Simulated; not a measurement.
A crystal relaxed with r2SCAN has space group R-3m:H (No. 166) and a = 4.029 Å, c = 19.007 Å.

```tsv
atom	site	x	y	z
Xx	3b	0.6667	0.3333	0.8333
Bi	3a	0.0000	0.0000	0.0000
S	6c	0.3333	0.6667	0.9142
```

r2SCAN gives an indirect gap of 0.78 eV, from Γ–S₀ (0.65 of the way from Γ) to T; the least direct gap is 1.54 eV at T–H₂ (0.10 of the way from T). The PBE gap is indirect, 0.50 eV (Γ–S₀ (0.60 of the way from Γ) to T), below the direct gap of 1.25 eV at T–H₂ (0.10 of the way from T). Meshes: r2SCAN 8×8×8, PBE 8×8×8.

**Question.** Which element is Xx?
A. Ag
B. Cu
C. Au
D. Li

**Answer.** A. Xx is Ag: AgBiS2 (R-3m) from a database structure. Ag is surrounded by 6 S at 2.79 Å; Bi is surrounded by 6 S at 2.84 Å; S is surrounded by 3 Ag at 2.79 Å and 3 Bi at 2.84 Å.

Calculated for a static, non-magnetic cell.

Spin-orbit coupling is left out; in compounds of Pb, Bi, Tl or Hg it can lower a gap by up to about 1 eV, split its edges or invert the bands.

Where an edge lies off the special points, it is a point of the mesh or the k point where a search put PBE's edge or least direct gap, reused for the other functionals, whose own edges may lie a little apart; PBE's own value is read along its path and can be a few hundredths of an eV high.

Cost: 5 timed runs behind this (inputs of 4 atoms) took 6.4 to 30 s of wall time each (median 8.9 s), on 2 threads of Arm Neoverse V2. Among them: PBE band structure, 7 s; PBE relaxation, 8.9 s; r2SCAN single point, 16 s; r2SCAN relaxation, 30 s. The times give a sense of scale, and aren't a controlled comparison. The hosts were shared with other jobs. The program was a development build.
